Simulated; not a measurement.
## InP (F-43m): LDA against PBEsol and r²SCAN

```
CELL_PARAMETERS angstrom
0.00000 2.91366 2.91366
2.91366 0.00000 2.91366
2.91366 2.91366 0.00000
ATOMIC_POSITIONS crystal
In 0.00000 0.00000 0.00000
P 0.75000 0.75000 0.75000
```

This cell (24.74 Å³ an atom) was relaxed by PAW under LDA, and each functional gets its own cell relaxed so. Quantity: harmonic phonons by finite displacements (no LO-TO term; negative means unstable), on a 2×2×2 q mesh.

Runs: (1) LDA, all-electron LAPW, scalar-relativistic; k mesh 8×8×8, fixed occupations, basis error target 0.5 meV/atom. (2) PBEsol, all-electron LAPW, scalar-relativistic; k mesh 8×8×8, fixed occupations, basis error target 0.5 meV/atom. (3) r²SCAN, all-electron LAPW, scalar-relativistic; k mesh 8×8×8, fixed occupations, basis error target 1 meV/atom.

Under LDA: highest mode = 331 cm⁻¹, lowest at L = 52.4 cm⁻¹, lowest at X = 65.5 cm⁻¹, highest at Γ = 304 cm⁻¹.

Question: Which way does PBEsol move the volume, and by how much?

Answer: a = 5.878 Å, 25.39 Å³ an atom: 2.7 % larger.

Question: What does PBEsol give for these quantities?

Answer: 

```
    quantity        LDA     PBEsol  change
highest mode   331 cm⁻¹   324 cm⁻¹    -2 %
 lowest at L  52.4 cm⁻¹  51.8 cm⁻¹    -1 %
 lowest at X  65.5 cm⁻¹  64.4 cm⁻¹    -2 %
highest at Γ   304 cm⁻¹   296 cm⁻¹    -2 %
```

Question: Which way does r²SCAN move the volume, and by how much?

Answer: a = 5.907 Å, 25.77 Å³ an atom: 4.2 % larger.

Question: What does r²SCAN give for these quantities?

Answer: 

```csv
quantity,LDA,r²SCAN,change
highest mode,331 cm⁻¹,330 cm⁻¹,under 1 %
lowest at L,52.4 cm⁻¹,55.1 cm⁻¹,+5 %
lowest at X,65.5 cm⁻¹,69.2 cm⁻¹,+6 %
highest at Γ,304 cm⁻¹,296 cm⁻¹,-3 %
```

Wall time of the runs, where recorded: PBEsol phonon run, 7.7 min on 2 threads of Arm Neoverse V2; LDA phonon run, 10 min on 2 threads of Arm Neoverse V1; r2SCAN phonon run, 11 min on one thread of Intel Xeon Platinum 8488C (Sapphire Rapids). Launch command of the longest: `dft run input.yaml --threads 1 --pin off --max-ram 3072MiB --backend cpu --events-out ev --progress --plain --runs-dir out`. The times give a sense of scale, and aren't a controlled comparison. The hosts were shared with other jobs. The program was a development build.
